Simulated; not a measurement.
# Si: a single-point run

The task is a single-point run on Si. The structure is shown as the input types it.

The COD entry's cell or inner coordinates are ideal or old and differ from later refinements, so a difference from it is no clean test against experiment.

Computed with an electronic-structure code (DFT, r2SCAN, all-electron LAPW, scalar-relativistic; levels and slopes on a fine mesh, independent-particle optical spectra, unless a step's input says otherwise).

### 1 Starting point

Symmetry: Fd-3m, No. 227, cubic system. Conventional cell: a = 5.444 Å, b = 5.444 Å, c = 5.444 Å, α = 90.00°, β = 90.00°, γ = 90.00°. Si (site symmetry -43m) has 4 Si at 2.36 Å as nearest neighbours.

Structure file:

```cif
data_structure
_symmetry_space_group_name_H-M 'P 1'
_symmetry_Int_Tables_number 1
_cell_length_a 3.8496
_cell_length_b 3.8496
_cell_length_c 3.8496
_cell_angle_alpha 60.000
_cell_angle_beta 60.000
_cell_angle_gamma 60.000
_cell_volume 40.34
loop_
_atom_site_label
_atom_site_type_symbol
_atom_site_fract_x
_atom_site_fract_y
_atom_site_fract_z
_atom_site_occupancy
Si1 Si 0.25000 0.25000 0.25000 1
Si2 Si 0.00000 0.00000 0.00000 1
```

### 2 Running it

Contents of input.yaml:

```yaml
crystal:
  lattice:
    - [0.0, 2.72208525495, 2.72208525495]
    - [2.72208525495, 0.0, 2.72208525495]
    - [2.72208525495, 2.72208525495, 0.0]
  atoms:
    - { symbol: Si, position: [0.25, 0.25, 0.25] }
    - { symbol: Si, position: [0.0, 0.0, 0.0] }
kpoints:
  mp_grid: { grid: [8, 8, 8] }
scf:
  occupations: { method: fermi_dirac, width: 0.3 }
  n_extra_bands: 0
  max_iter: 80
hamiltonian:
  xc: r2scan
  pseudopotentials: { kind: all_electron, lapw: { basis_error: 0.001 } }
output:
  forces: true
  stress: true
  eigenvalues: true
  eigenstates:
    nscf_kmesh: { grid: [12, 12, 12] }
    de_dk: true
    e_range: [-9, 10.77059452086]
  optics:
    e_range: [0, 25]
    de: 0.2
    sigma: 0.15
    bands: { spectra_wanted_up_to: 25 }
    nscf_kmesh: { grid: [12, 12, 12] }
checkpoint:
  write: ck
  write_wavefunctions: false
```

Launch:

```console
> dft run input.yaml --threads 1 --pin off --max-ram 3072MiB --backend cpu --events-out ev --progress --plain --runs-dir out
```

Standard output:

```text
Error: inconsistent input (scf.n_extra_bands, scf.occupations.method): n_bands = 12 leaves no empty band above the 12 bands per channel that the deck's 24 electrons occupy, and the occupations search for the Fermi level (a smearing at a finite width, or tetrahedra): a level found among occupied bands alone can fill a metal as an insulator; raise scf.n_extra_bands until at least 13 bands are solved (omitted, it auto-derives to 17) (see scf.n_extra_bands in the input reference)
```

Run time: 0.1 s. Hardware: 1 thread of Arm Neoverse V2, shared host; peak memory 0.057 GiB.

### 3 Reading the log

Nothing was computed: the input was turned down at the start. It says: «inconsistent input (scf.n_extra_bands, scf.occupations.method): n_bands = 12 leaves no empty band above the 12 bands per channel that the deck's 24 electrons occupy ...»

The suspect setting: scf.occupations.method is fermi_dirac; scf.occupations.width is 0.3; scf.n_extra_bands is 0. The band count leaves no room above the highest filled state.

Fix: delete scf.occupations.width and scf.n_extra_bands (the default then holds) and set scf.occupations.method to fixed.

### 4 Second try

Other changes include scf.max_iter.

input.yaml, as its differences from that of step 2:

```diff
@@ -11,5 +11,3 @@
 scf:
-  occupations: { method: fermi_dirac, width: 0.3 }
-  n_extra_bands: 0
-  max_iter: 80
+  occupations: { method: fixed }
 hamiltonian:
```

Launch:

```console
> dft run input.yaml --threads 1 --pin off --max-ram 3072MiB --backend cpu --events-out ev --progress --plain --runs-dir out
```

The main lines of its log:

```text
[...]
Basis set: ecut = 217.7356825099389 eV, 283 PW (Γ), exchange–correlation at level 3
[...]
k-points: 29 of 512
[...]
SCF iter   1: F=—  HF=-15791.335772 eV  |F-HF|=—  |Δ(HF+E_count)|=         —  Δρ=4.10e-2  dr2=6.97e-1  dr2_τ=3.27e-2  ethr=2.90e-3  ⟨swp⟩=2.0  Hψ=3264  notcnv=0
preconditioner: auto → none  [insulator: Δε(μ)=0.982 eV  Ē_g=10.157 eV  n_scr=14 (ndim 8)  ℏωp=16.5 eV  f_vac=0.000  ε∞_Penn≈3.7]
SCF iter   2: F=—  HF=-15791.327562 eV  |F-HF|=—  |Δ(HF+E_count)|=   8.21e-3  Δρ=1.91e-2  dr2=1.32e-1  dr2_τ=1.07e-3  ethr=2.90e-3  ⟨swp⟩=2.1  Hψ=1306  notcnv=0
[...]
SCF iter   7: F=—  HF=-15791.345723 eV  |F-HF|=—  |Δ(HF+E_count)|=   4.35e-8  Δρ=1.88e-7  dr2=6.26e-12  dr2_τ=4.76e-12  ethr=9.75e-12  ⟨swp⟩=3.6  Hψ=1560  notcnv=0
SCF iter   8: F=-15791.345723 eV  HF=-15791.345723 eV  |F-HF|=1.82e-12  |Δ(HF+E_count)|=   1.40e-9  Δρ=1.32e-8  dr2=6.90e-14  dr2_τ=2.94e-14  ethr=1.33e-12 (applied; sched 1.00e-12)  ⟨swp⟩=2.0  Hψ=1306  notcnv=0
[...]
SCF converged after 8 iterations
Free energy (F): -15791.345723 eV
[...]
E sigma→0 (E₀):  -15791.345723 eV
Fermi energy:    7.292363 eV
[...]
  P = ⅓ Tr σ = 0.0180 GPa (0.180 kbar)
[...]
```

It took 22 s on 1 thread of Arm Neoverse V2, shared host; peak memory 0.28 GiB.

### 5 Outcome

| quantity | value |
| --- | --- |
| first try | refused |
| cause | too few bands |
| second try | converged, 8 SCF cycles |
| total energy | -15791.3457 eV |
| pressure | 0.02 GPa |
| gap on the mesh | 0.81 eV |
| largest force | 0.000 eV/Å |

**Reading.** With the input mended the run converges in 8 SCF cycles.

These are semilocal Kohn-Sham gaps, which aren't the measured quantity. Such gaps usually fall short of the measured ones.
